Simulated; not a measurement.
Runs of the program on LuSb. It takes space group Fm-3m (No. 225, cubic). The conventional cell has a = 6.079 Å, b = 6.079 Å, c = 6.079 Å, α = 90.00°, β = 90.00°, γ = 90.00°. Lu (site symmetry m-3m) is surrounded by 6 Sb at 3.04 Å. Sb (site symmetry m-3m) is surrounded by 6 Lu at 3.04 Å. The cell is a database's computed one.

```csv
task,level,potentials or basis,spin,cell,k mesh,cutoff (eV),smearing,basis error allowed,pressure (GPa),relaxed volume (Å³/atom)
band structure,r2SCAN,"all-electron LAPW, scalar-relativistic",off,as given,8 × 8 × 8,221,fermi-dirac 0.05 eV,0.001 eV/atom,-0.1,-
single point,PBEsol,"all-electron LAPW, scalar-relativistic",off,as given,8 × 8 × 8,221,gaussian 0.1 eV,0.001 eV/atom,-2.5,-
band structure,PBEsol,"all-electron LAPW, relativistic spinors","SOC, no magnetisation",as given,6 × 6 × 6,221,fermi-dirac 0.05 eV,0.001 eV/atom,(b),-
relaxation of cell and atoms,PBEsol+D3(BJ),"all-electron LAPW, scalar-relativistic",off,relaxed,8 × 8 × 8,-,fermi-dirac 0.05 eV,0.001 eV/atom,0.0,(c)
relaxation of cell and atoms,BLYP,"all-electron LAPW, scalar-relativistic",off,relaxed,8 × 8 × 8,-,fermi-dirac 0.05 eV,0.001 eV/atom,0.0,29.78
relaxation of cell and atoms,BLYP+D3(BJ),"all-electron LAPW, scalar-relativistic",off,relaxed,8 × 8 × 8,-,fermi-dirac 0.05 eV,0.001 eV/atom,0.0,27.00
band structure,LDA,"all-electron LAPW, relativistic spinors","SOC, no magnetisation",as given,6 × 6 × 6,221,fermi-dirac 0.05 eV,0.001 eV/atom,-5.0,-
relaxation of cell and atoms,PBEsol,"all-electron LAPW, scalar-relativistic",off,relaxed,8 × 8 × 8,-,fermi-dirac 0.05 eV,0.001 eV/atom,0.0,26.99
band structure,PBEsol,"all-electron LAPW, non-relativistic",off,as given,8 × 8 × 8,218,fermi-dirac 0.05 eV,0.001 eV/atom,0.4,-
band structure,LDA,"all-electron LAPW, scalar-relativistic",off,as given,8 × 8 × 8,221,fermi-dirac 0.05 eV,0.001 eV/atom,-4.6,-
relaxation of cell and atoms,LDA,"all-electron LAPW, scalar-relativistic",off,relaxed,8 × 8 × 8,-,fermi-dirac 0.05 eV,0.001 eV/atom,0.0,(a)
```

**Question.** Fill in the values left out.

**Answer.** (a) 26.09; (b) -2.8; (c) 25.88.

Caveats: the k mesh is thin for a metal, which can move the energy by tens of meV per atom (some runs); relativity is left out, which matters for the heavier elements (some runs).

Not every run made on this cell is shown here.

Timing: 11 timed runs behind this (inputs of 2 atoms) took 8.7 s to 3 min of wall time each (median 39 s), on one thread of various AMD EPYC and Arm Neoverse processors. For example: PBEsol single point, 8.7 s; PBEsol band structure, 14 s; PBEsol cell relaxation, 38 s; BLYP cell relaxation, 40 s; LDA cell relaxation, 67 s; LDA band structure with spin-orbit coupling, 3 min. Launch command: `dft run input.yaml --threads 1 --pin off --max-ram 3072MiB --backend cpu --events-out ev --progress --plain --runs-dir out`. Each time covers all that its run computed. The hosts were shared with other jobs. The program was a development build.
